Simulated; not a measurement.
# TiPt, one cell by several methods

```
Ti Pt
1.0
     3.19200    0.00000    0.00000
     0.00000    3.19200    0.00000
     0.00000    0.00000    3.19200
Ti Pt
1 1
Direct
  0.50000 0.50000 0.50000
  0.00000 0.00000 0.00000
```

Atom numbers follow the list: Ti1, Pt2.

The cell is COD entry 1523470, as deposited and not checked against the literature; nothing was relaxed.

Spin–orbit coupling is left out, though it moves levels of the heavy atoms by tenths of an eV or more.

Levels of theory: DFT, PBE, PAW with the program's default frozen-core files, scalar-relativistic; DFT, PBE, all-electron PAW with datasets made for the crystal, scalar-relativistic; DFT, PBE, all-electron LAPW, scalar-relativistic.

For PAW: a Γ-centred 10×10×10 k mesh, Fermi–Dirac smearing of 0.05 eV, cutoff 420 eV, no spin polarisation. The crystal-made all-electron datasets (AE datasets) take a cutoff of 260 eV at this cell. LAPW targets a basis error of 1 meV/atom. The runs share mesh, smearing and spin set-up. Plane-wave (PAW) pressures include the program's estimate of the Pulay term.

Stress and pressure are positive in compression.

Levels count from the Fermi level.

| quantity | PAW | AE datasets | LAPW |
| --- | --- | --- | --- |
| pressure (GPa) | -1.94 | -1.95 | -1.95 |
| highest filled level at X (eV) | -0.693 | -0.693 | -0.693 |
| lowest empty level at X (eV) | 0.167 | 0.167 | 0.167 |
| highest filled level at M (eV) | -0.842 | -0.841 | -0.841 |
| lowest empty level at M (eV) | 0.058 | 0.056 | 0.056 |
| highest filled level at R (eV) | -1.388 | -1.387 | -1.386 |
| lowest empty level at R (eV) | 2.177 | 2.176 | 2.176 |

Cost: 3 timed runs behind this (inputs of 2 atoms) needed 15 to 31 s of wall time each, on one thread (processor not recorded). The program was a development build.
